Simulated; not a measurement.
# Fe3Si: the cost of one run

Program: an electronic-structure code. Level of theory: DFT PBEsol with spin–orbit coupling, plane waves, PAW. These are calculated values, not measurements.

## 1. The starting structure

The structure is cubic, space group Fm-3m (No. 225). The conventional cell has a = 5.655 Å, b = 5.655 Å, c = 5.655 Å, α = 90.00°, β = 90.00°, γ = 90.00°. Fe (site symmetry m-3m) has 8 Fe at 2.45 Å as nearest neighbours. Around Fe (site symmetry -43m) lie 4 Fe at 2.45 Å and 4 Si at 2.45 Å. Si (site symmetry m-3m) has 8 Fe at 2.45 Å as nearest neighbours.

As a file:

```cif
data_structure
_symmetry_space_group_name_H-M 'Fm-3m'
_symmetry_Int_Tables_number 225
_cell_length_a 5.6550
_cell_length_b 5.6550
_cell_length_c 5.6550
_cell_angle_alpha 90.000
_cell_angle_beta 90.000
_cell_angle_gamma 90.000
_cell_volume 180.84
loop_
_atom_site_label
_atom_site_type_symbol
_atom_site_symmetry_multiplicity
_atom_site_Wyckoff_symbol
_atom_site_fract_x
_atom_site_fract_y
_atom_site_fract_z
_atom_site_occupancy
Fe1 Fe 4 b 0.50000 0.00000 0.00000 1
Fe2 Fe 8 c 0.25000 0.75000 0.75000 1
Si1 Si 4 a 0.00000 0.00000 0.00000 1
```

The cell is the deposited one, not relaxed. At PBEsol, without spin–orbit coupling, an earlier run found -13.74 GPa for this cell of 11.303 Å³/atom (10×10×10 mesh), metallic, moments in the atoms' spheres Fe 2.56, 1.38; Si -0.06 μB. The cell is stretched at this level.

## 2. Spin-orbit coupling, moments along [0, 0, 1]

input.yaml

```yaml
crystal:
  lattice:
    - [0.0, 2.8274990287, 2.8274990287]
    - [2.8274990287, 0.0, 2.8274990287]
    - [2.8274990287, 2.8274990287, 0.0]
  atoms:
    - { symbol: Fe, position: [0.5, 0.5, 0.5], spin: 2.82, spin_axis: [0.0, 0.0, 1.0] }
    - { symbol: Fe, position: [0.25, 0.25, 0.25], spin: 1.51, spin_axis: [0.0, 0.0, 1.0] }
    - { symbol: Fe, position: [0.75, 0.75, 0.75], spin: 1.51, spin_axis: [0.0, 0.0, 1.0] }
    - { symbol: Si, position: [0.0, 0.0, 0.0] }
basis:
  ecutwfc: 420
  ecutrho_ratio: 4
kpoints:
  mp_grid: { grid: [10, 10, 10] }
hamiltonian:
  xc: pbesol
scf:
  occupations: { method: gaussian, width: 0.05 }
  lower_state_search: "off"
  convergence: { dr2_threshold: 1.0e-09 }
output:
  forces: true
  stress: true
  eigenvalues: true
  populations: true
magnetization:
  noncollinear: true
  spin_orbit: true
checkpoint:
  read: start.run
  write: ck
  compress: false
  write_wavefunctions: false
  write_every: 100000
```

It reads its starting density from start.run, saved by an earlier run on this cell.

The run is started by

```bash
$ dft run input.yaml --threads 4 --pin off --max-ram 9216MiB --backend cpu --events-out ev --progress --plain --runs-dir out
```

What time and memory should one allow on 4 threads of Intel Xeon Platinum 8259CL at 2.50GHz (Skylake/Cascade Lake), shared host?

About 30 s, with a peak of 1 GiB.
